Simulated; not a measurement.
Computed with DFT, PBEsol, PAW with the program's default frozen-core files, scalar-relativistic.

Fixed geometries (conventional cell, sites, source; prototypes and MP cells may be hypothetical) and settings:

BiSe: Fm-3m, a = 5.99 Å, b = 5.99 Å, c = 5.99 Å, α = 90.00°, β = 90.00°, γ = 90.00°; Bi 4a (0.000 0.000 0.000), Se 4b (0.500 0.000 0.000); COD 9008603, reported; 8×8×8 k mesh, smearing 0.01 eV, no spin
HgSe: Fm-3m, a = 5.81 Å, b = 5.81 Å, c = 5.81 Å, α = 90.00°, β = 90.00°, γ = 90.00°; Hg 4a (0.000 0.000 0.000), Se 4b (0.500 0.000 0.000); MP-relaxed cell mp-957; 10×10×10 k mesh, smearing 0.03 eV, no spin
EuSe: Fm-3m, a = 6.13 Å, b = 6.13 Å, c = 6.13 Å, α = 90.00°, β = 90.00°, γ = 90.00°; Eu 4a (0.000 0.000 0.000), Se 4b (0.500 0.000 0.000); MP-relaxed cell mp-21009; 9×9×9 k mesh, smearing 0.03 eV, cell moment 7.0 μB from parallel starts
CdSe: Fm-3m, a = 5.75 Å, b = 5.75 Å, c = 5.75 Å, α = 90.00°, β = 90.00°, γ = 90.00°; Cd 4a (0.000 0.000 0.000), Se 4b (0.500 0.000 0.000); MP-relaxed cell mp-1055; 11×11×11 k mesh, smearing 0.05 eV, no spin
LuSe: Fm-3m, a = 5.58 Å, b = 5.58 Å, c = 5.58 Å, α = 90.00°, β = 90.00°, γ = 90.00°; Lu 4a (0.000 0.000 0.000), Se 4b (0.500 0.000 0.000); COD 1538176, reported; 9×9×9 k mesh, smearing 0.02 eV, no spin

Where the f shell is localised, expect the real compound to differ from this run without U.

Semilocal functionals give too small gaps and can close them; gaps under 0.4 eV may also close off the mesh.

Spin–orbit coupling is left out, though it moves levels of the heavy atoms by tenths of an eV or more.

The table gives the Bader charge on Se.

```json
{"compound": "BiSe (Fm-3m)", "charge": "-0.68 e", "gap": "none"}
{"compound": "HgSe (Fm-3m)", "charge": "-0.33 e", "gap": "none"}
{"compound": "EuSe (Fm-3m)", "charge": "?", "gap": "none"}
{"compound": "CdSe (Fm-3m)", "charge": "?", "gap": "none"}
{"compound": "LuSe (Fm-3m)", "charge": "-1.53 e", "gap": "none"}
```

(1) Give the missing entry: row "EuSe (Fm-3m)", column "charge".

(2) Give the missing entry: row "CdSe (Fm-3m)", column "charge".

Answers

(1) -1.38 e.

(2) -0.75 e.

Time and hardware: 5 timed runs behind this (inputs of 2 atoms) took 12 to 23 s of wall time each (median 17 s), on one thread of various AMD EPYC, Arm Neoverse and Intel Xeon processors (where recorded). Launch command of the longest: `dft run input.yaml --threads 1 --pin off --max-ram 3072MiB --backend cpu --events-out ev --progress --plain --runs-dir out`. Some hosts were shared, so the times are rough. The program was a development build.
